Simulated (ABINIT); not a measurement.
# CuO (P-1) in ABINIT: single point with PBEsol

Aim: the single point of CuO with PBEsol.

Program: ABINIT 10.8.3 (patched build). These are calculated values, not measurements. Logs are shortened: lines on timing, memory, paths and dates and some standing lists are left out, and cuts for length are marked. The log counts tension as positive stress, the text compression.

**1. Starting point**

The typed cell holds 4 atoms: a = 2.880 Å, b = 2.880 Å, c = 5.176 Å, α = 89.81°, β = 89.81°, γ = 89.22°.

The cell comes from a database or a generator and needn't be the stable form of this composition.

**2. Single point, PBEsol**

run.abi reads:

```
# Pseudopotentials
pp_dirpath "./"
pseudos "Cu.upf, O.upf"

# Structure
acell 5.4414681974 5.4415506244 9.7819735697
rprim
     1.0000000000     0.0000000000     0.0000000000
     0.0135690756     0.9999079359     0.0000000000
     0.0033798383     0.0033314483     0.9999887390
ntypat 2
znucl 29 8
natom 4
typat 1 1 2 2
xred
     0.0000000000     0.5000000000     0.0000000000
     0.5000000000     0.0000000000     0.5000000000
     0.9984239700     0.0016717800     0.7498871000
     0.0015760300     0.9983282200     0.2501129000
chkprim 0
chksymtnons 0
tolsym 1.0e-6

# Plane-wave basis
ecut 42.0

# k points
kptopt 1
ngkpt 7 7 4
nshiftk 1
shiftk 0.0 0.0 0.0

# Exchange and correlation
ixc -116133

# Bands and occupations
nband 30
occopt 3
tsmear 0.05 eV

# SCF cycle
nstep 100
tolvrs 1.0e-10

# Output
iomode 3
prtwf 0
prtden 0
prteig 0
prtebands 0
```

Potentials or basis: PseudoDojo NC SR PBEsol v0.4.1 standard.

On the command line:

```
mpirun --bind-to none -np 4 abinit run.abi > log 2>&1
```

run.abo:

```text
.Version 10.8.3 of ABINIT
 Symmetries : space group P-1 (#  2); Bravais aP (primitive triclinic)
================================================================================
 Values of the parameters that define the memory need of the present run
     intxc =       0    ionmov =       0      iscf =       7    lmnmax =       6
     lnmax =       6     mgfft =      60  mpssoang =       3    mqgrid =    3001
     natom =       4  nloc_mem =       1    nspden =       1   nspinor =       1
    nsppol =       1      nsym =       2    n1xccc =    2501    ntypat =       2
    occopt =       3   xclevel =       2
       mpw =        3788          nfft =       61440          nkpt =          99
================================================================================
================================================================================

--------------------------------------------------------------------------------
------------- Echo of variables that govern the present computation ------------
--------------------------------------------------------------------------------
 -outvars: echo values of preprocessed input variables --------
            acell      5.4414681974E+00  5.4415506244E+00  9.7819735697E+00 Bohr
              amu      6.35460000E+01  1.59994000E+01
          chkprim           0
      chksymtnons           0
             ecut      4.20000000E+01 Hartree
                       outvar_i_n : Printing only first  50 k-points.
              ixc     -116133
                       outvar_i_n : Printing only first  50 k-points.
         kptrlatt        7    0    0      0    7    0      0    0    4
          kptrlen      3.80902774E+01
            natom           4
            nband          30
            ngfft          32      32      60
             nkpt          99
            nstep         100
             nsym           2
           ntypat           2
                       prtocc : prtvol=0, do not print more k-points.
           occopt           3
           prtden           0
        prtebands           0
           prteig           0
            prtwf           0
            rprim      1.0000000000E+00  0.0000000000E+00  0.0000000000E+00
                       1.3569075600E-02  9.9990793590E-01  0.0000000000E+00
                       3.3798383000E-03  3.3314483000E-03  9.9998873900E-01
          spgroup           2
           tolsym      1.00000000E-06
           tolvrs      1.00000000E-10
           tsmear      1.83746611E-03 Hartree
            typat      1  1  2  2
                       outvars : Printing only first  50 k-points.
           xangst      1.9536379053E-02  1.4396397389E+00  0.0000000000E+00
                       1.4484981742E+00  8.6224503045E-03  2.5881695979E+00
                       2.8881476678E+00  1.7745250353E-02  3.8816699882E+00
                       4.7921438801E-02  2.8787791280E+00  1.2946692076E+00
            xcart      3.6918405902E-02  2.7205248265E+00  0.0000000000E+00
                       2.7372648432E+00  1.6294069610E-02  4.8909317074E+00
                       5.4578081032E+00  3.3533663202E-02  7.3352931888E+00
                       9.0558394894E-02  5.4401041290E+00  2.4465702261E+00
             xred      6.3718239256E-19  5.0000000000E-01  0.0000000000E+00
                       5.0000000000E-01  3.9940343391E-19  5.0000000000E-01
                       9.9842397000E-01  1.6717800000E-03  7.4988710000E-01
                       1.5760300000E-03  9.9832822000E-01  2.5011290000E-01
            znucl       29.00000    8.00000

================================================================================

 chkinp: Checking input parameters for consistency.

================================================================================
== DATASET  1 ==================================================================

--- !DatasetInfo
iteration_state: {dtset: 1, }
dimensions: {natom: 4, nkpt: 99, mband: 30, nsppol: 1, nspinor: 1, nspden: 1, mpw: 3788, }
cutoff_energies: {ecut:  42.0, pawecutdg:  -1.0, }
electrons: {nelect:   5.00000000E+01, charge:   0.00000000E+00, occopt:   3.00000000E+00, tsmear:   1.83746611E-03, }
meta: {optdriver: 0, ionmov: 0, optcell: 0, iscf: 7, paral_kgb: 0, }
...

 Real(R)+Recip(G) space primitive vectors, cartesian coordinates (Bohr,Bohr^-1):
 R(1)=  5.4414682  0.0000000  0.0000000  G(1)=  0.1837739 -0.0024939 -0.0006128
 R(2)=  0.0738368  5.4410497  0.0000000  G(2)=  0.0000000  0.1837881 -0.0006123
 R(3)=  0.0330615  0.0325881  9.7818634  G(3)=  0.0000000  0.0000000  0.1022300
 Unit cell volume ucvol=  2.8961455E+02 bohr^3
 Angles (23,13,12)=  8.98065116E+01  8.98063492E+01  8.92225254E+01 degrees
[... 59 lines left out ...]
convergence: {deltae: -2.956E-12, res2:  4.041E-12, residm:  1.101E-04, diffor: null, }
etotal    :  -4.11812403E+02
entropy   :   0.00000000E+00
fermie    :   2.34763825E-01
cartesian_stress_tensor: # hartree/bohr^3
- [  6.91771747E-05,   3.33931200E-06,   7.50361893E-07, ]
- [  3.33931200E-06,   7.03783944E-05,   3.37076905E-07, ]
- [  7.50361893E-07,   3.37076905E-07,   2.03399941E-04, ]
pressure_GPa:  -3.3634E+00
xred      :
- [  6.3718E-19,   5.0000E-01,   0.0000E+00, Cu]
- [  5.0000E-01,   3.9940E-19,   5.0000E-01, Cu]
- [  9.9842E-01,   1.6718E-03,   7.4989E-01,  O]
- [  1.5760E-03,   9.9833E-01,   2.5011E-01,  O]
cartesian_forces: # hartree/bohr
- [ -0.00000000E+00,  -0.00000000E+00,  -0.00000000E+00, ]
- [ -0.00000000E+00,  -0.00000000E+00,  -0.00000000E+00, ]
- [  1.32388736E-04,  -1.63407840E-04,   1.74001621E-04, ]
- [ -1.32388736E-04,   1.63407840E-04,  -1.74001621E-04, ]
force_length_stats: {min:   0.00000000E+00, max:   2.72956889E-04, mean:   1.36478445E-04, }
...

 Integrated electronic density in atomic spheres:
 ------------------------------------------------
 Atom  Sphere_radius  Integrated_density
    1        2.00000         17.30550034
    2        2.00000         17.30607670
    3        2.00000          6.20007950
    4        2.00000          6.20007950
================================================================================

 ----iterations are completed or convergence reached----

 Mean square residual over all n,k,spin=   19.013E-08; max=  11.012E-05
 reduced coordinates (array xred) for    4 atoms
       0.000000000000      0.500000000000      0.000000000000
       0.500000000000      0.000000000000      0.500000000000
       0.998423970000      0.001671780000      0.749887100000
       0.001576030000      0.998328220000      0.250112900000
 rms dE/dt=  8.3526E-04; max dE/dt=  1.7011E-03; dE/dt below (all hartree)
    1       0.000000000000      0.000000000000      0.000000000000
    2       0.000000000000      0.000000000000      0.000000000000
    3      -0.000720389096      0.000879335007     -0.001701111899
    4       0.000720389096     -0.000879335007      0.001701111899

 cartesian coordinates (angstrom) at end:
    1      0.01953637905287     1.43963973888687     0.00000000000000
    2      1.44849817422369     0.00862245030448     2.58816959790844
    3      2.88814766775187     0.01774525035279     3.88166998816745
    4      0.04792143880126     2.87877912802991     1.29466920764943

 cartesian forces (hartree/bohr) at end:
    1     -0.00000000000000    -0.00000000000000    -0.00000000000000
    2     -0.00000000000000    -0.00000000000000    -0.00000000000000
    3      0.00013238873596    -0.00016340783958     0.00017400162073
    4     -0.00013238873596     0.00016340783958    -0.00017400162073
 frms,max,avg= 1.1143418E-04 1.7400162E-04   0.000E+00  0.000E+00  0.000E+00 h/b

 cartesian forces (eV/Angstrom) at end:
    1     -0.00000000000000    -0.00000000000000    -0.00000000000000
    2     -0.00000000000000    -0.00000000000000    -0.00000000000000
    3      0.00680770251832    -0.00840276895858     0.00894752308838
    4     -0.00680770251832     0.00840276895858    -0.00894752308838
 frms,max,avg= 5.7301761E-03 8.9475231E-03   0.000E+00  0.000E+00  0.000E+00 e/A
 length scales=  5.441468197400  5.441550624400  9.781973569700 bohr
              =  2.879500961964  2.879544580454  5.176397487229 angstroms
 Fermi (or HOMO) energy (hartree) =   0.23476   Average Vxc (hartree)=  -0.44762
 Eigenvalues (hartree) for nkpt=  99  k points:
 kpt#   1, nband= 30, wtk=  0.00510, kpt=  0.0000  0.0000  0.0000 (reduced coord)
  -3.89831   -3.89816   -2.34341   -2.34324   -2.34203   -2.34175   -2.33043   -2.33033
  -0.50021   -0.45074   -0.07889    0.02753    0.02859    0.09289    0.10438    0.10452
   0.10995    0.12080    0.12973    0.14660    0.14697    0.14888    0.15206    0.16141
   0.25873    0.25993    0.28644    0.45558    0.50054    0.72921
      occupation numbers for kpt#   1
   2.00000    2.00000    2.00000    2.00000    2.00000    2.00000    2.00000    2.00000
   2.00000    2.00000    2.00000    2.00000    2.00000    2.00000    2.00000    2.00000
   2.00000    2.00000    2.00000    2.00000    2.00000    2.00000    2.00000    2.00000
   0.00000    0.00000    0.00000    0.00000    0.00000    0.00000
 prteigrs : prtvol=0 or 1, do not print more k-points.

--- !EnergyTerms
iteration_state     : {dtset: 1, }
comment             : Components of total free energy in Hartree
kinetic             :  1.95884930186806E+02
hartree             :  1.40912720734895E+02
xc                  : -5.43384304598373E+01
Ewald energy        : -2.40917465089573E+02
psp_core            :  9.62106152557053E+00
local_psp           : -3.90940140062389E+02
non_local_psp       : -7.20345873977558E+01
internal            : -4.11811910562284E+02
'-kT*entropy'       : -4.92842074292242E-04
total_energy        : -4.11812403404358E+02
total_energy_eV     : -1.12059863699217E+04
band_energy         : -4.23670126654632E+01
...

 Cartesian components of stress tensor (hartree/bohr^3)
  sigma(1 1)=  6.91771747E-05  sigma(3 2)=  3.37076905E-07
  sigma(2 2)=  7.03783944E-05  sigma(3 1)=  7.50361893E-07
  sigma(3 3)=  2.03399941E-04  sigma(2 1)=  3.33931200E-06

-Cartesian components of stress tensor (GPa)         [Pressure= -3.3634E+00 GPa]
- sigma(1 1)=  2.03526275E+00  sigma(3 2)=  9.91714493E-03
- sigma(2 2)=  2.07060385E+00  sigma(3 1)=  2.20764091E-02
- sigma(3 3)=  5.98423288E+00  sigma(2 1)=  9.82459509E-02

== END DATASET(S) ==============================================================
================================================================================

 -outvars: echo values of variables after computation  --------
            acell      5.4414681974E+00  5.4415506244E+00  9.7819735697E+00 Bohr
           etotal     -4.1181240340E+02
            fcart     -0.0000000000E+00 -0.0000000000E+00 -0.0000000000E+00
                      -0.0000000000E+00 -0.0000000000E+00 -0.0000000000E+00
                       1.3238873596E-04 -1.6340783958E-04  1.7400162073E-04
                      -1.3238873596E-04  1.6340783958E-04 -1.7400162073E-04
            rprim      1.0000000000E+00  0.0000000000E+00  0.0000000000E+00
                       1.3569075600E-02  9.9990793590E-01  0.0000000000E+00
                       3.3798383000E-03  3.3314483000E-03  9.9998873900E-01
           strten      6.9177174680E-05  7.0378394412E-05  2.0339994140E-04
                       3.3707690498E-07  7.5036189256E-07  3.3393119972E-06
           xangst      1.9536379053E-02  1.4396397389E+00  0.0000000000E+00
                       1.4484981742E+00  8.6224503045E-03  2.5881695979E+00
                       2.8881476678E+00  1.7745250353E-02  3.8816699882E+00
                       4.7921438801E-02  2.8787791280E+00  1.2946692076E+00
             xred      6.3718239256E-19  5.0000000000E-01  0.0000000000E+00
                       5.0000000000E-01  3.9940343391E-19  5.0000000000E-01
                       9.9842397000E-01  1.6717800000E-03  7.4988710000E-01
                       1.5760300000E-03  9.9832822000E-01  2.5011290000E-01
 Calculation completed.
```

Run time: 3.4 min. Hardware: 4 MPI ranks of Arm Neoverse N1, shared host; peak memory 0.44 GiB.

Results:

```yaml
Free_energy: -11205.9864 eV
Pressure: -3.4 GPa
Largest_force: 0.014 eV/Å
Band_gap_on_the_k_mesh: none (metal or under the smearing width)
Valence_electrons_inside_the_program's_atomic_spheres: Cu 17.31; O 6.20
```

Forces in eV/Å, atoms in the order of the input:
```
Cu   0.000  0.000  0.000
Cu   0.000  0.000  0.000
O    0.007 -0.008  0.009
O   -0.007  0.008 -0.009
```

Caveat: the run has no spin polarisation; semilocal functionals often make such compounds metallic where correlation or magnetic order opens a gap, which also shifts bond lengths.
